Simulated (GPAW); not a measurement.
The system is MnRh.

```xyz
2
Lattice="3.0440 0.0000 0.0000 0.0000 3.0440 0.0000 0.0000 0.0000 3.0440" Properties=species:S:1:pos:R:3 pbc="T T T"
Rh    1.5220    1.5220    1.5220
Mn    0.0000    0.0000    0.0000
```

Base run:

* Program: GPAW 26.7.0
* Functional: PBEsol
* Potentials or basis: PAW data sets generated in the run's folder for this functional
* Cutoff: 600 eV
* Basis: pw
* k mesh: 9 × 9 × 9
* Occupations: fermi-dirac, width 0.05 eV
* Spin: collinear spin, ferromagnetic start
* Starting moments: [0.6, 4.0] μB

Its results: pressure -8.6 GPa; net moment 4.07 μB per cell; site moments Rh +0.51; Mn +3.39 μB.

Task: The run is repeated on the same cell with these changes: hubbard terms from none to Mn d U = 3 eV. What comes out?

Result: Pressure 3.3 GPa; net moment 4.30 μB per cell; site moments Rh +0.08; Mn +4.04 μB.

Caveats: the U is typed as a test and isn't derived for this compound (some runs).

Wall time of the runs with 2 atoms in the input: PBEsol band structure, 85 s; PBEsol+U band structure, 96 s. They ran on one thread of Intel Xeon Platinum 8488C (Sapphire Rapids). Each time covers all that its run computed. The hosts were shared with other jobs.
